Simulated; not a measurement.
# B2Ru (Pmmn): a series of runs

Aim: see how the results for B2Ru move with the level of theory and the settings. Levels: LDA, r2SCAN, PBEsol. Tasks: band structure, density of states.

Everything below comes from runs of the program. Logs are shortened: lines on timing, memory, paths and dates and some standing lists are left out, and cuts for length are marked.

## 1. Starting point

The structure is orthorhombic, space group Pmmn (No. 59). The conventional cell has a = 2.865 Å, b = 4.645 Å, c = 4.045 Å, α = 90.00°, β = 90.00°, γ = 90.00°. Ru (site symmetry mm2) is surrounded by 8 B at 2.16 to 2.25 Å. B (site symmetry m) is surrounded by 3 B at 1.77 to 1.90 Å.

## 2. Band structure, LDA

File input.yaml:

```yaml
crystal:
  lattice:
    - [2.865, 0.0, 0.0]
    - [0.0, 4.645, 0.0]
    - [0.0, 0.0, 4.045]
  atoms:
    - { symbol: Ru, position: [0.5, 0.5, 0.1508] }
    - { symbol: Ru, position: [0.0, 0.0, 0.8492] }
    - { symbol: B, position: [0.5, 0.691, 0.639] }
    - { symbol: B, position: [0.5, 0.309, 0.639] }
    - { symbol: B, position: [0.0, 0.191, 0.361] }
    - { symbol: B, position: [0.0, 0.809, 0.361] }
hamiltonian:
  xc: lda
  pseudopotentials: { kind: paw }
kpoints:
  mp_grid: { grid: [9, 6, 7] }
  band_path:
    path:
      - [[0.0, 0.0, 0.0], [-0.5, 0.0, 0.0], [-0.5, 0.0, -0.5], [0.0, 0.0, -0.5], [0.0, 0.0, 0.0], [0.0, -0.5, 0.0], [-0.5, -0.5, 0.0], [-0.5, -0.5, -0.5], [0.0, -0.5, -0.5], [0.0, -0.5, 0.0]]
      - [[0.0, 0.0, -0.5], [0.0, -0.5, -0.5]]
      - [[-0.5, -0.5, 0.0], [-0.5, 0.0, 0.0]]
      - [[-0.5, 0.0, -0.5], [-0.5, -0.5, -0.5]]
    npoints: 14
scf:
  occupations: { method: fermi_dirac, width: 0.05 }
  n_extra_bands: 15
output:
  forces: true
  stress: true
  eigenvalues: true
  fatbands: true
```

Potentials or basis: built-in PAW.

Launch:

```console
$ dft run input.yaml --threads 2 --pin off --max-ram 5632MiB --backend cpu --events-out ev --progress --plain --runs-dir out
```

Output:

```text
Warning: RAYON_NUM_THREADS=2 ignored (pool sized by the plan → 2); use --threads N
scf.n_extra_bands = 15 over 22 filled bands (N_el = 44.0): the run solves 37 bands
Engine: dft, aarch64-unknown-linux-gnu
Pseudopotentials: kind: paw
Pseudopotential: Ru, paw, valence charge 16, recommended cutoff 420 eV (normal), Ru.paw
Pseudopotential: B, paw, valence charge 3, recommended cutoff 420 eV (normal), B.paw
Functional definition: SPW92
  exchange = slater_x
  correlation = pw_c
Crystal: 6 atoms, lattice volume = 53.831 Å³
Basis set: ecut = 420 eV, 1051 PW (Γ)
Bands: 37, of which v1, the nominal top of the filled ones, is band 22 counted from 1 (21 counted from 0)
Symmetry: 8 space group operations
Space group: Pmmn (ITA 59), of the structure as read, at distance tolerance 3.8e-5 Å
k-points: 80 of 378
Non-local potential: Ru, projectors of the file, l = 0: 3, l = 1: 2, l = 2: 2, l = 3: 1
Non-local potential: B, projectors of the file, l = 0: 2, l = 1: 2, l = 2: 1
PAW form: soft (Blöchl's): semilocal exchange-correlation on the pseudo side does not see the compensation charge
PAW frozen core: Ru, regenerated for the run's functional, and the local potential with it (the file was generated under x = pbe(κ = 0.804, μ = 0.2195149727645171), c = pbe(β = 0.06672455060314922))
PAW frozen core: B, regenerated for the run's functional, and the local potential with it (the file was generated under x = pbe(κ = 0.804, μ = 0.2195149727645171), c = pbe(β = 0.06672455060314922))
PAW one-centre angular grid: Ru, 590 points (default); XC on 64 Gauss nodes
PAW one-centre angular grid: B, 110 points (default); XC on 64 Gauss nodes
Initial density: superposition of atomic densities (neutral atoms: chi_scale 0, normalization atom), corrected by the library's trained network
Initial wavefunctions: pseudopotential atomic-orbital guess
Functional: x = slater, c = lda
SCF iter   1: F=—  HF=-12117.458979 eV  |F-HF|=—  |Δ(HF+E_count)|=         —  Δρ=7.05e-3  dr2=1.08e-2  ethr=1.77e-3  ⟨swp⟩=6.0  Hψ=13006  notcnv=0  defer=46
preconditioner: auto → Kerker (q_TF=auto, 2.638 Å⁻¹)  [metal: Δε(μ)=0.023 eV  Ē_g=12.660 eV  σ=0.050 eV  W_gap=0.11  n_scr=14 (ndim 8)  ℏωp=26.8 eV  f_vac=0.000  D(μ)=1.46/eV (n_scr^D=10)]
SCF iter   2: F=—  HF=-12117.457329 eV  |F-HF|=—  |Δ(HF+E_count)|=   1.65e-3  Δρ=3.81e-3  dr2=3.92e-3  ethr=2.46e-5  ⟨swp⟩=2.0  Hψ=3918  notcnv=0  defer=416
SCF iter   3: F=—  HF=-12117.456492 eV  |F-HF|=—  |Δ(HF+E_count)|=   8.38e-4  Δρ=4.43e-4  dr2=1.81e-4  ethr=8.90e-6  ⟨swp⟩=2.1  Hψ=3593  notcnv=0  defer=416
SCF iter   4: F=—  HF=-12117.456450 eV  |F-HF|=—  |Δ(HF+E_count)|=   4.19e-5  Δρ=1.12e-4  dr2=7.28e-6  ethr=4.12e-7  ⟨swp⟩=2.5  Hψ=3455  notcnv=0  defer=416
SCF iter   5: F=—  HF=-12117.456450 eV  |F-HF|=—  |Δ(HF+E_count)|=   6.16e-7  Δρ=2.65e-5  dr2=3.46e-7  ethr=1.65e-8  ⟨swp⟩=2.2  Hψ=3713  notcnv=0  defer=416
SCF iter   6: F=-12117.456450 eV  HF=-12117.456450 eV  |F-HF|=1.61e-8  |Δ(HF+E_count)|=   6.91e-8  Δρ=7.90e-6  dr2=3.65e-8  ethr=2.27e-10  ⟨swp⟩=8.2  Hψ=13041  notcnv=0
SCF 1 converged in 6 iterations: F = -12117.456450 eV  dr2 = 3.65e-8
NSCF: frozen V_eff on 172 k-points
SCF converged after 6 iterations
Free energy (F): -12117.456450 eV
Harris-Foulkes:  -12117.456450 eV  (|F-HF|=1.61e-8)
Internal energy: -12117.444554 eV  (E = F + TS)
E sigma→0 (E₀):  -12117.450502 eV
Entropy (-TS):   -0.011897 eV (-1.983 meV/atom)
Fermi energy:    17.397109 eV
--- Per-component energies (eV) ---
  E_band       = -200.339234
  E_kinetic    = 1225.036468
  E_local      = -3417.204509  (includes V_loc(G=0)·N_el)
  E_nonlocal   = 743.428861
  E_hartree    = 1171.048956
  E_xc         = -508.998138
  E_vxc        = -632.728104  (∫ρ·V_xc dr)
  E_paw        = -6972.399543  (= ΣΔE_a)
  E_vpaw       = -460.965212  (= ΣTr[D̂ρ^β])
  E_aug_tail   = -0.000523  (compensation charges beyond the density's cutoff)
  E_ewald      = -4359.682833
  E_core_change = 1.326707  (= ΣΔE_core)
  E_smearing   = -0.011897  (= −TS)
  E_closure    = 0.000000  (closes the sum)
  Σ components = -12117.456450   (vs F -12117.456450, Δ=0.00e0)
--- Forces (eV/Å), atoms counted from 1 ---
  atom   1  Ru     0.00000000     0.00000000     0.45128665
  atom   2  Ru     0.00000000     0.00000000    -0.45128665
  atom   3  B      0.00000000     0.43928370    -0.13581766
  atom   4  B      0.00000000    -0.43928370    -0.13581766
  atom   5  B      0.00000000     0.43928370     0.13581766
  atom   6  B      0.00000000    -0.43928370     0.13581766
  max |Σ_I F_I| component: 5.55e-17 eV/Å
--- Stress (GPa, compression-positive) ---
      -11.384197       0.000000       0.000000
        0.000000      -8.744225       0.000000
        0.000000       0.000000     -11.356053
  P = ⅓ Tr σ = -10.4948 GPa (-104.948 kbar)
--- Band table (eV; the first three rows and the last of 80) ---
  k-point 0: bands = ["-56.0146", "-55.9831", "-26.3536", "-26.3145", "-26.1345", "-25.8978", "-25.8417", "-25.7759", "3.5480", "7.4985", "8.6472", "10.7290", "11.0663", "12.2240", "12.9652", "13.4041", "13.5246", "14.2827", "14.3688", "15.1826", "15.6505", "16.2852", "17.3793", "19.1672", "21.2069", "21.7220", "21.7575", "22.3865", "23.3775", "24.8922", "24.9736", "25.6373", "27.7152", "28.4407", "29.2332", "30.3575", "30.4785"]
  k-point 1: bands = ["-56.0145", "-55.9831", "-26.3534", "-26.3175", "-26.1333", "-25.8991", "-25.8411", "-25.7763", "3.7179", "7.6718", "8.4914", "10.4000", "11.1484", "12.6273", "12.9777", "13.0520", "13.6285", "13.9716", "14.1996", "15.2956", "15.6932", "16.1228", "17.8303", "18.8044", "21.3102", "21.4036", "21.6851", "22.0802", "23.4030", "24.7268", "25.0469", "26.0533", "28.3654", "28.6168", "29.3352", "30.4821", "30.5481"]
  k-point 2: bands = ["-56.0142", "-55.9833", "-26.3523", "-26.3251", "-26.1306", "-25.9022", "-25.8397", "-25.7773", "4.1730", "7.9867", "8.2066", "9.7993", "11.2312", "12.6569", "12.9854", "13.4929", "13.6289", "13.6418", "13.9242", "15.3233", "15.6371", "15.6977", "17.7490", "18.9192", "19.8475", "21.6132", "21.9829", "22.7627", "23.2402", "24.3058", "25.2934", "26.4504", "28.9962", "29.0438", "29.3304", "30.5908", "31.0967"]
  k-point 79: bands = ["-55.9726", "-55.9726", "-26.3100", "-26.3100", "-26.1472", "-26.1472", "-25.9450", "-25.9450", "7.8384", "7.8384", "8.8976", "8.8976", "10.8799", "10.8799", "13.0976", "13.0976", "13.6396", "13.6396", "14.7024", "14.7024", "14.8791", "14.8791", "18.1000", "18.1000", "18.8883", "18.8883", "23.1288", "23.1288", "24.1859", "24.1859", "26.9355", "26.9355", "28.8044", "28.8044", "31.0813", "31.0813", "31.9235"]
```

It took 12 s on 2 threads of Arm Neoverse V1, shared host; peak memory 0.4 GiB.

Results:

- Free energy: -12117.4565 eV
- Pressure: -10.5 GPa
- Largest force: 0.460 eV/Å
- Band gap on the k mesh: none (metal or under the smearing width)

Forces in eV/Å, atoms in the order of the input:
```
Ru   0.000  0.000  0.451
Ru   0.000  0.000 -0.451
B    0.000  0.439 -0.136
B    0.000 -0.439 -0.136
B    0.000  0.439  0.136
B    0.000 -0.439  0.136
```

Levels at the corners of the path, in eV from the Fermi level:
| point | band 19 | band 20 | band 21 | band 22 | band 23 | band 24 | band 25 | band 26 |
| --- | --- | --- | --- | --- | --- | --- | --- | --- |
| Γ | -3.03 | -2.21 | -1.75 | -1.11 | -0.02 | 1.77 | 3.81 | 4.32 |
| X | -2.24 | -2.24 | 0.57 | 0.57 | 1.68 | 1.68 | 1.73 | 1.73 |
| S | -3.01 | -3.01 | -0.21 | -0.21 | -0.16 | -0.16 | 1.11 | 1.11 |
| Y | -2.50 | -2.33 | -1.89 | -1.86 | -0.74 | 0.80 | 2.87 | 4.16 |
| Γ | -3.03 | -2.21 | -1.75 | -1.11 | -0.02 | 1.77 | 3.81 | 4.32 |
| Z | -2.93 | -2.93 | -2.17 | -2.17 | 2.19 | 2.19 | 2.54 | 2.54 |
| U | -3.69 | -3.69 | -0.31 | -0.31 | 1.40 | 1.40 | 3.44 | 3.44 |
| R | -3.15 | -3.15 | -2.36 | -2.36 | 0.94 | 0.94 | 1.08 | 1.08 |
| T | -2.70 | -2.70 | -1.33 | -1.33 | 0.29 | 0.29 | 2.77 | 2.77 |
| Z | -2.93 | -2.93 | -2.17 | -2.17 | 2.19 | 2.19 | 2.54 | 2.54 |
| Y | -2.50 | -2.33 | -1.89 | -1.86 | -0.74 | 0.80 | 2.87 | 4.16 |
| T | -2.70 | -2.70 | -1.33 | -1.33 | 0.29 | 0.29 | 2.77 | 2.77 |
| U | -3.69 | -3.69 | -0.31 | -0.31 | 1.40 | 1.40 | 3.44 | 3.44 |
| X | -2.24 | -2.24 | 0.57 | 0.57 | 1.68 | 1.68 | 1.73 | 1.73 |
| S | -3.01 | -3.01 | -0.21 | -0.21 | -0.16 | -0.16 | 1.11 | 1.11 |
| R | -3.15 | -3.15 | -2.36 | -2.36 | 0.94 | 0.94 | 1.08 | 1.08 |

Caveat: the PAW data sets come from PBE, with cores solved anew for the run's functional, which leaves a small shift of forces and pressure.

## 3. Band structure, r2SCAN

Edit input.yaml of step 2 so:

```diff
@@ -13,3 +13,3 @@
 hamiltonian:
-  xc: lda
+  xc: r2scan
   pseudopotentials: { kind: paw }
@@ -31,2 +31,2 @@
   eigenvalues: true
-  fatbands: true
+  fatbands: false
```

Potentials or basis: built-in PAW.

Launch:

```console
$ dft run input.yaml --threads 2 --pin off --max-ram 5632MiB --backend cpu --events-out ev --progress --plain --runs-dir out
```

Output:

```text
Warning: RAYON_NUM_THREADS=2 ignored (pool sized by the plan → 2); use --threads N
scf.n_extra_bands = 15 over 22 filled bands (N_el = 44.0): the run solves 37 bands
[... 2 set-up lines as earlier in the session ...]
Pseudopotential: Ru, paw, valence charge 16, recommended cutoff 500 eV (meta_gga), Ru.paw
Pseudopotential: B, paw, valence charge 3, recommended cutoff 500 eV (meta_gga), B.paw
[... 68 lines left out ...]
        0.000000       0.000000      -1.292861
  P = ⅓ Tr σ = -0.9767 GPa (-9.767 kbar)
--- Band table (eV; the first three rows and the last of 80) ---
  k-point 0: bands = ["-58.1340", "-58.0997", "-27.6191", "-27.5784", "-27.4250", "-27.1713", "-27.1202", "-27.0505", "2.8359", "7.1224", "8.1758", "10.6495", "11.0644", "12.1678", "13.0252", "13.4709", "13.6169", "14.3379", "14.4749", "15.2741", "15.7287", "16.4831", "17.6579", "19.4823", "21.7455", "22.1417", "22.3621", "22.9422", "24.0810", "25.6373", "25.6664", "26.4250", "28.7643", "29.6613", "30.1400", "31.3593", "31.7776"]
  k-point 1: bands = ["-58.1339", "-58.0998", "-27.6190", "-27.5820", "-27.4235", "-27.1729", "-27.1195", "-27.0509", "3.0128", "7.2979", "8.0159", "10.3122", "11.1439", "12.5923", "13.0297", "13.1097", "13.7259", "14.0104", "14.2926", "15.3951", "15.7785", "16.3158", "18.1305", "19.1262", "21.7466", "21.9084", "22.3181", "22.5658", "24.1112", "25.4040", "25.8282", "26.9023", "29.4271", "29.8544", "30.3256", "31.5072", "31.7564"]
  k-point 2: bands = ["-58.1336", "-58.1000", "-27.6180", "-27.5908", "-27.4202", "-27.1766", "-27.1180", "-27.0520", "3.4830", "7.6087", "7.7198", "9.7028", "11.2272", "12.6953", "13.0391", "13.5070", "13.6293", "13.7294", "14.0358", "15.4129", "15.7271", "15.8763", "18.0229", "19.2748", "20.2512", "22.2317", "22.4708", "23.3137", "23.9393", "24.9767", "26.0967", "27.3576", "30.0765", "30.2697", "30.3638", "31.7250", "32.2869"]
  k-point 79: bands = ["-58.0883", "-58.0883", "-27.5738", "-27.5738", "-27.4446", "-27.4446", "-27.2231", "-27.2231", "7.4074", "7.4074", "8.5117", "8.5117", "10.8013", "10.8013", "13.1611", "13.1611", "13.7070", "13.7070", "14.8016", "14.8016", "14.9752", "14.9752", "18.4090", "18.4090", "19.2231", "19.2231", "23.7048", "23.7048", "24.9421", "24.9421", "27.6888", "27.6888", "29.8623", "29.8623", "32.2752", "32.2752", "33.1399"]
```

bands.tsv:

```text
# k_distance	band_0	band_1	band_2	band_3	band_4	band_5	band_6	band_7	band_8	band_9	band_10	band_11	band_12	band_13	band_14	band_15	band_16	band_17	band_18	band_19	band_20	band_21	band_22	band_23	band_24	band_25	band_26	band_27	band_28	band_29	band_30	band_31	band_32	band_33	band_34	band_35	band_36
[... 197 lines left out ...]
10.198165	-75.740444	-75.740444	-45.225452	-45.225452	-45.106429	-45.106429	-44.876563	-44.876563	-9.766964	-9.766964	-9.530104	-9.530104	-7.056947	-7.056947	-4.270444	-4.270444	-3.704825	-3.704825	-3.323705	-3.323705	-2.525003	-2.525003	0.990749	0.990749	1.149408	1.149408	6.092163	6.092163	7.381841	7.381841	9.839687	9.839687	12.723106	12.723106	14.690337	14.690337	15.805236
```

It took 19 s on 2 threads of Arm Neoverse V1, shared host; peak memory 0.53 GiB.

What came out:

```
Free energy            : -12409.4766 eV
Pressure               : -1.0 GPa
Largest force          : 0.480 eV/Å
Band gap on the k mesh : none (metal or under the smearing width)
```

Forces in eV/Å, atoms in the order of the input:
```
Ru   0.000  0.000  0.480
Ru   0.000  0.000 -0.480
B    0.000  0.443 -0.144
B    0.000 -0.443 -0.144
B    0.000  0.443  0.144
B    0.000 -0.443  0.144
```

Stress tensor (GPa, compression positive):
```
-2.21  0.00  0.00
 0.00  0.57  0.00
 0.00  0.00 -1.29
```

Levels at the corners of the path, in eV from the Fermi level:
| point | band 20 | band 21 | band 22 | band 23 | band 24 | band 25 |
| --- | --- | --- | --- | --- | --- | --- |
| Γ | -2.38 | -1.92 | -1.17 | 0.00 | 1.83 | 4.09 |
| X | -2.38 | 0.57 | 0.57 | 1.79 | 1.79 | 1.81 |
| S | -3.18 | -0.21 | -0.21 | -0.12 | -0.12 | 1.16 |
| Y | -2.43 | -2.06 | -2.02 | -0.79 | 0.88 | 3.04 |
| Γ | -2.38 | -1.92 | -1.17 | 0.00 | 1.83 | 4.09 |
| Z | -3.09 | -2.35 | -2.35 | 2.33 | 2.33 | 2.73 |
| U | -3.88 | -0.36 | -0.36 | 1.52 | 1.52 | 3.62 |
| R | -3.32 | -2.53 | -2.53 | 0.99 | 0.99 | 1.15 |
| T | -2.87 | -1.44 | -1.44 | 0.34 | 0.34 | 3.00 |
| Z | -3.09 | -2.35 | -2.35 | 2.33 | 2.33 | 2.73 |
| Y | -2.43 | -2.06 | -2.02 | -0.79 | 0.88 | 3.04 |
| T | -2.87 | -1.44 | -1.44 | 0.34 | 0.34 | 3.00 |
| U | -3.88 | -0.36 | -0.36 | 1.52 | 1.52 | 3.62 |
| X | -2.38 | 0.57 | 0.57 | 1.79 | 1.79 | 1.81 |
| S | -3.18 | -0.21 | -0.21 | -0.12 | -0.12 | 1.16 |
| R | -3.32 | -2.53 | -2.53 | 0.99 | 0.99 | 1.15 |

Caveat: the PAW data sets come from PBE, with cores solved anew for the run's functional, which leaves a small shift of forces and pressure.

[end of part 1 of 2]
